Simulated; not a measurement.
In2Pt (Damiaoite):

```
CELL_PARAMETERS angstrom
0.00000 3.18200 3.18200
3.18200 0.00000 3.18200
3.18200 3.18200 0.00000
ATOMIC_POSITIONS crystal
Pt 0.00000 0.00000 0.00000
In 0.75000 0.75000 0.75000
In 0.25000 0.25000 0.25000
```

- Program: an electronic-structure code
- Task: relaxation of cell and atoms
- Functional: BLYP
- Dispersion: D4
- Potentials or basis: built-in PAW
- Cutoff: 420 eV (not typed: the program's choice for these potentials)
- k mesh: 7 × 7 × 7
- Occupations: fermi-dirac, width 0.05 eV
- Spin: no spin polarisation

At the start: volume 21.48 Å³/atom.

Question: Where does the relaxation end?

Answer: It ends after 4 steps and the volume is 22.48 Å³/atom (+4.7 %); space group Fm-3m (No. 225, to 0.05 Å).

Step by step:
```tsv
step	energy change (eV)	largest force (eV/Å)	volume (Å³)
1	0.0000	0.0000	64.44
2	-0.0392	0.0000	67.99
3	-0.0406	0.0000	67.45
4	-0.0415	0.0000	67.45
```

Final structure:
```
Pt In
1.0
     0.00000    3.23080    3.23080
     3.23080    0.00000    3.23080
     3.23080    3.23080    0.00000
Pt In
1 2
Direct
  0.00000 0.00000 0.00000
  0.75000 0.75000 0.75000
  0.25000 0.25000 0.25000
```

Caveat: the plane-wave basis is chosen anew once the cell has moved, so the energies of steps on either side of that aren't comparable; pairwise dispersion overbinds metals, which lowers pressure and volume; the PAW data sets come from PBE, with cores solved anew for the run's functional, which leaves a small shift of forces and pressure.

Timing: a run of the BLYP+D4 cell relaxation behind this (3 atoms in its input) needed 8.1 s of wall time on one thread of Intel Xeon at 2.3 GHz, with a peak memory of 0.4 GiB. The command was `dft run input.yaml --threads 1 --pin off --max-ram 3584MiB --backend cpu --events-out ev --progress --plain --runs-dir out`. The host was shared with other jobs. The program was a development build.
